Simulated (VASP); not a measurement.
The system is Ti3AlC.

```
CELL_PARAMETERS angstrom
4.16994 0.00000 0.00000
0.00000 4.16994 0.00000
0.00000 0.00000 4.16994
ATOMIC_POSITIONS crystal
Ti 0.00000 0.50000 0.50000
Ti 0.50000 0.00000 0.50000
Ti 0.50000 0.50000 0.00000
Al 0.00000 0.00000 0.00000
C 0.50000 0.50000 0.50000
```

The cell comes from a database or a generator and needn't be the stable form of this composition.

- Program: VASP 6.6.1
- Task: relaxation of cell and atoms
- Functional: PBE
- Dispersion: D3(BJ)
- Potentials or basis: VASP PAW PBE potentials, release 64 (Ti_sv, Al, C)
- Cutoff: 600 eV
- k mesh: 5 × 5 × 5
- Occupations: fermi-dirac, width 0.05 eV
- Spin: no spin polarisation

At the start: pressure -4.4 GPa; volume 14.50 Å³/atom.

Problem. How do energy, volume and symmetry change on relaxing?

Solution. Over 3 steps the energy falls by 5.7 meV/atom and the volume is 14.10 Å³/atom (-2.8 %); space group Pm-3m (No. 221, to 0.05 Å).

The path:
| step | energy change (eV) | largest force (eV/Å) | pressure (GPa) | volume (Å³) |
| --- | --- | --- | --- | --- |
| 1 | 0.0000 | 0.0000 | -4.39 | 72.51 |
| 2 | 0.0032 | 0.0000 | 5.11 | 68.42 |
| 3 | -0.0286 | 0.0000 | -0.01 | 70.48 |

Final structure:
```
Ti Al C
1.0
     4.13066    0.00000    0.00000
     0.00000    4.13066    0.00000
     0.00000    0.00000    4.13066
Ti Al C
3 1 1
Direct
  0.00000 0.50000 0.50000
  0.50000 0.00000 0.50000
  0.50000 0.50000 0.00000
  0.00000 0.00000 0.00000
  0.50000 0.50000 0.50000
```

Caveat: pairwise dispersion overbinds metals, which lowers pressure and volume.

Cost: the PBE+D3(BJ) cell relaxation behind this (5 atoms in its input) needed 37 s (wall time) on one MPI rank of Intel Xeon 6975P-C (Granite Rapids). The command was `mpirun -np 1 vasp_std > vasp.out`. The host was shared, so the time is rough.
